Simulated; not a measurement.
Input of a run:

The input input.yaml:

```yaml
crystal:
  lattice:
    - [3.45811539, 0.0, 0.0]
    - [0.0, 3.45811539, 0.0]
    - [0.0, 0.0, 3.45811539]
  atoms:
    - { symbol: "Y", position: [0.0, 0.0, 0.0] }
    - { symbol: Cu, position: [0.5, 0.5, 0.5] }
kpoints:
  mp_grid: { grid: [8, 8, 8] }
scf:
  occupations: { method: fermi_dirac, width: 0.05 }
hamiltonian:
  xc: pbe
  pseudopotentials: { kind: all_electron, lapw: { basis_error: 0.001 } }
output:
  forces: true
  stress: true
relax:
  f_tol: 0.01
  max_steps: 60
  cell: { p_target: 30.0 }
```

Potentials or basis: all-electron LAPW, scalar-relativistic.

The run is started by

```sh
$ dft run input.yaml --threads 1 --pin off --max-ram 3072MiB --backend cpu --events-out ev --progress --plain --runs-dir out
```

(1) What does it give for the relaxed cell?

(2) Estimate the space group after relaxing (to 0.05 Å).

(3) Estimate the relaxed volume.

Results:

(1) a = 3.196 Å, b = 3.196 Å, c = 3.196 Å, α = 90.00°, β = 90.00°, γ = 90.00°.

(2) Pm-3m (No. 221).

(3) 16.32 Å³/atom.

Caveat: the volume moved by over 15 %.

The PBE cell relaxation behind this (2 atoms in its input) took 80 s on one thread of AMD EPYC (Zen 3), with a peak memory of 0.34 GiB. The host was shared with other jobs. The program was a development build.
